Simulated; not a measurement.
Runs of the program on AlPt3. It takes space group Pm-3m (No. 221, cubic). The conventional cell has a = 3.890 Å, b = 3.890 Å, c = 3.890 Å, α = 90.00°, β = 90.00°, γ = 90.00°. Pt (site symmetry 4/mmm) has 8 Pt at 2.75 Å and 4 Al at 2.75 Å as nearest neighbours. Al (site symmetry m-3m) is surrounded by 12 Pt at 2.75 Å. The cell comes from a database or a generator and needn't be the stable form of this composition.

```csv
task,level,cutoff (eV),points for each segment of the path,gap on the mesh (eV),pressure (GPa)
single point,r2SCANh,500,-,none,(a)
single point,r2SCAN50,500,-,none,-10.0
single point,HF,420,-,none,(b)
single point,r2SCAN0,500,-,none,-5.2
band structure,HSEsol,420,4,none,-6.8
```

Alike in all rows: potentials or basis built-in PAW; no spin polarisation; cell as given; k mesh 4 × 4 × 4; smearing fermi-dirac 0.05 eV; the mesh is coarse, so values aren't converged.

Question: Estimate the missing entries.

Answer: (a) -2.1; (b) 6.1.

Caveats: all runs use coarse meshes; the PAW data sets come from PBE, with cores solved anew for the run's functional, which leaves a small shift of forces and pressure; the thresholds are loose for stress; spin-orbit coupling is left out, which moves the levels of the heavy elements (some runs).

A k mesh can miss the band edges, and the runs leave out spin-orbit coupling on Pt.

A gap of «none» marks a metal or a gap under the smearing width.

Wall times with 4 atoms in the input: r2SCAN0 single point, 15 s; r2SCANh single point, 18 s; r2SCAN50 single point, 18 s; HSEsol band structure, 35 s; HF single point, 72 s. They ran on one NVIDIA H100 GPU, with 2 threads of AMD EPYC 7R13 (Zen 3). The times give a sense of scale, and aren't a controlled comparison. The hosts were shared with other jobs. The program was a development build.
